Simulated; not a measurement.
NaCNO: what changed settings do

All trials start from this input:

```yaml
crystal:
  lattice:
    - [4.395215384, -4.7442731173, 0.0]
    - [4.395215384, 4.7442731173, 0.0]
    - [-4.0968447994, 0.0, 4.4048647483]
  atoms:
    - { symbol: Na, position: [0.951045, 0.951045, 0.429714] }
    - { symbol: C, position: [0.010463, 0.010463, 0.009122] }
    - { symbol: "N", position: [0.125318, 0.125318, 0.279988] }
    - { symbol: O, position: [0.893175, 0.893175, 0.731177] }
basis:
  ecutwfc: 420
kpoints:
  mp_grid: { grid: [4, 4, 4] }
hamiltonian:
  xc: pbe
scf:
  occupations: { method: gaussian, width: 0.1 }
output:
  forces: true
  stress: true
  eigenvalues: true
```

Command:

```bash
dft run input.yaml --threads 1 --pin off --max-ram 1331MiB --backend cpu --events-out ev --progress --plain --runs-dir out
```

The run converges in 7 SCF iterations on 24 irreducible k-points: pressure -0.19 GPa, largest force 0.277 eV/Å, gap on the sampled k-points 3.79 eV.

Settings here are deliberately varied, not converged. Each trial's input is given as a difference from the reference's; energies are extrapolated to zero smearing where there is one, and pressure is positive in compression.

Question: Trial 1:

```diff
 basis:
-  ecutwfc: 420
+  ecutwfc: "23 Ry"
 hamiltonian:
+  dispersion: d3bj
```

What happens?

Answer: The run converges in 8 SCF iterations on 24 irreducible k-points: pressure -0.17 GPa, largest force 0.176 eV/Å, gap on the sampled k-points 3.78 eV. It warns that the cutoff lies under the recommended one, 420 eV for these potentials.

Question: Trial 2:

```diff
 hamiltonian:
+  dispersion: d3bj
```

How does this run end?

Answer: The run converges in 7 SCF iterations on 24 irreducible k-points: pressure -0.28 GPa, largest force 0.278 eV/Å, gap on the sampled k-points 3.79 eV.

Question: Trial 3:

```diff
 kpoints:
-  mp_grid: { grid: [4, 4, 4] }
+  mp_grid: { grid: [2, 2, 2] }
 hamiltonian:
-  xc: pbe
+  xc: lda
+  hubbard: { sites: [{ species: "N", l: p, u_eff: 2.7 }] }
+  dispersion: d4
 scf:
-  occupations: { method: gaussian, width: 0.1 }
+  occupations: { method: fermi_dirac, width: "3000 K" }
```

How does this run end?

Answer: The run converges in 9 SCF iterations on 6 irreducible k-points: pressure -1.46 GPa, largest force 1.376 eV/Å. It warns that the dispersion damping is borrowed from another functional. Under a U the state reached may not be the lowest.

Question: Trial 4 (origin moved):

```diff
 crystal:
   atoms:
-    - { symbol: Na, position: [0.951045, 0.951045, 0.429714] }
-    - { symbol: C, position: [0.010463, 0.010463, 0.009122] }
-    - { symbol: "N", position: [0.125318, 0.125318, 0.279988] }
-    - { symbol: O, position: [0.893175, 0.893175, 0.731177] }
+    - { symbol: Na, position: [1.857045, 0.999045, 0.528714] }
+    - { symbol: C, position: [0.916463, 0.058463, 0.108122] }
+    - { symbol: "N", position: [1.031318, 0.173318, 0.378988] }
+    - { symbol: O, position: [1.799175, 0.941175, 0.830177] }
 hamiltonian:
-  xc: pbe
+  xc: pbesol
```

What does the program give?

Answer: The run converges in 7 SCF iterations on 24 irreducible k-points: pressure -0.46 GPa, largest force 0.537 eV/Å, gap on the sampled k-points 3.97 eV.

Question: Trial 5 (volume scaled):

```diff
 crystal:
   lattice:
-    - [4.395215384, -4.7442731173, 0.0]
-    - [4.395215384, 4.7442731173, 0.0]
-    - [-4.0968447994, 0.0, 4.4048647483]
+    - [4.3597685555, -4.7060111845, 0.0]
+    - [4.3597685555, 4.7060111845, 0.0]
+    - [-4.06380429, 0.0, 4.3693400989]
-basis:
-  ecutwfc: 420
+basis: {}
 kpoints:
-  mp_grid: { grid: [4, 4, 4] }
+  mp_grid: { grid: [1, 1, 1], shift: [0, 0, 0.5] }
 hamiltonian:
+  hubbard: { sites: [{ species: "N", l: p, u_eff: 3.0 }] }
 scf:
+  lower_state_search: "off"
+  convergence: { dr2_threshold: "1e-6 eV" }
 output:
+  optics: { e_range: [0, 10], sigma: 0.2 }
```

What happens?

Answer: The run converges in 8 SCF iterations on 1 irreducible k-point: pressure 0.51 GPa, largest force 0.421 eV/Å, gap on the sampled k-points 5.62 eV. It warns that the SCF threshold is loose for the forces; that the SCF threshold is loose for the stress.

Question: Trial 6:

```diff
 kpoints:
-  mp_grid: { grid: [4, 4, 4] }
+  mp_grid: { grid: [1, 1, 1] }
 scf:
-  occupations: { method: gaussian, width: 0.1 }
+  occupations: { method: fermi_dirac, width: "0.02 Ry" }
 output:
+  efg: {}
```

What does the program give?

Answer: The run converges in 7 SCF iterations on 1 irreducible k-point: energy 10.7 meV per atom below the reference, pressure -0.27 GPa, largest force 0.345 eV/Å.

Question: Trial 7:

```diff
 kpoints:
-  mp_grid: { grid: [4, 4, 4] }
+  mp_grid: { grid: [1, 1, 2], shift: [0.5, 0.5, 0.5] }
 hamiltonian:
+  pseudopotentials: { kind: nc, frozen_core: stored }
+  vdw: d3
 scf:
+  max_iter: 70
```

What happens?

Answer: The program refuses the input:

```text
Error: YAML parse error: error: line 18 column 3: unknown field `vdw`, expected one of xc, dispersion, noncollinear_xc, pseudopotentials, hubbard, deformation_potential_offset, integrals
```

Next try, without the unknown key:

```diff
 hamiltonian:
-  vdw: d3
```

The program refuses the input:

```text
Error: inconsistent input (hamiltonian.pseudopotentials.frozen_core, hamiltonian.pseudopotentials.kind): the key says how the frozen core of a PAW file is taken — remove the key, or set kind: paw or paw_fr
```

Next try, with these keys changed back:

```diff
 hamiltonian:
-  pseudopotentials: { kind: nc, frozen_core: stored }
```

The run converges in 7 SCF iterations on 1 irreducible k-point: energy 8.61 meV per atom below the reference, pressure -0.24 GPa, largest force 0.276 eV/Å, gap on the sampled k-points 5.65 eV.

Question: Trial 8:

```diff
 basis:
-  ecutwfc: 420
+  ecutwfc: 180
 kpoints:
-  mp_grid: { grid: [4, 4, 4] }
+  mp_grid: { kspacing: 0.61 }
 scf:
+  max_iter: 80
+  convergence: { dr2_threshold: "1e-11 eV" }
```

What happens?

Answer: The run converges in 12 SCF iterations on 6 irreducible k-points: energy 5.92 eV per atom above the reference, pressure -1.00 GPa (unreliable at so low a cutoff), largest force 2.968 eV/Å (unreliable too), gap on the sampled k-points 3.31 eV. It warns that the cutoff lies under the recommended one, 420 eV for these potentials.

Question: Trial 9:

```diff
 kpoints:
-  mp_grid: { grid: [4, 4, 4] }
+  mp_grid: { kspacing: 1.1 }
 scf:
-  occupations: { method: gaussian, width: 0.1 }
+  occupations: { method: fermi_dirac, width: "3000 K" }
+  n_extra_bands: 1
+  max_iter: 20
```

What happens?

Answer: The run converges in 7 SCF iterations on 6 irreducible k-points: energy 0.16 meV per atom above the reference, pressure -0.19 GPa, largest force 0.277 eV/Å.

Wall-clock times with 4 atoms in the input, where recorded: PBE single point (5 runs), 2.6 to 12 s each; LDA+D4+U single point, 6 s; PBE+D3(BJ) single point (2 runs), 8.6 to 12 s each; PBEsol single point, 11 s; PBE+U single point, 31 s. They ran on one thread (processor not recorded). Each time covers all that its run computed. The program was a development build.
